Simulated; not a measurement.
HfTaN2:

```
Ta Hf N
1.0
     1.58632    0.91586    5.13439
    -1.58632    0.91586    5.13439
     0.00000   -1.83172    5.13439
Ta Hf N
1 1 2
Direct
  0.50000 0.50000 0.50000
  0.00000 0.00000 0.00000
  0.74970 0.74970 0.74970
  0.25030 0.25030 0.25030
```

The cell comes from a database or a generator and needn't be the stable form of this composition.

* Program: an electronic-structure code
* Task: relaxation of cell and atoms
* Functional: PBEsol
* Potentials or basis: all-electron LAPW, scalar-relativistic
* Basis error allowed: 0.002 eV/atom
* k mesh: 10 × 10 × 10
* Occupations: fermi-dirac, width 0.05 eV
* Spin: no spin polarisation

At the start: volume 11.19 Å³/atom.

Question: Where does the relaxation end?

Answer: Over 7 steps the energy falls by 8.4 meV/atom and the volume is 10.90 Å³/atom (-2.6 %); space group R-3m (No. 166, to 0.05 Å).

Step by step:
| step | energy change (eV) | largest force (eV/Å) | volume (Å³) |
| --- | --- | --- | --- |
| 1 | 0.0000 | 0.2570 | 44.76 |
| 2 | -0.0259 | 0.0928 | 43.06 |
| 3 | -0.0333 | 0.0804 | 43.61 |
| 4 | -0.0338 | 0.0017 | 43.61 |
| 5 | -0.0338 | 0.0015 | 43.61 |
| 6 | -0.0338 | 0.0003 | 43.61 |
| 7 | -0.0338 | 0.0003 | 43.61 |

Final structure:
```cif
data_structure
_symmetry_space_group_name_H-M 'P 1'
_symmetry_Int_Tables_number 1
_cell_length_a 5.4105
_cell_length_b 5.4105
_cell_length_c 5.4105
_cell_angle_alpha 33.773
_cell_angle_beta 33.773
_cell_angle_gamma 33.773
_cell_volume 43.61
loop_
_atom_site_label
_atom_site_type_symbol
_atom_site_fract_x
_atom_site_fract_y
_atom_site_fract_z
_atom_site_occupancy
Ta1 Ta 0.50000 0.50000 0.50000 1
Hf1 Hf 0.00000 0.00000 0.00000 1
N1 N 0.75106 0.75106 0.75106 1
N2 N 0.24894 0.24894 0.24894 1
```

Time and hardware: the PBEsol cell relaxation behind this (4 atoms in its input) took 3.8 min of wall time on 2 threads of Arm Neoverse V2, with a peak memory of 1.1 GiB. Command: `dft run input.yaml --threads 2 --pin off --max-ram 8192MiB --backend cpu --events-out ev --progress --plain --runs-dir out`. The host was shared, so the time is rough. The program was a development build.
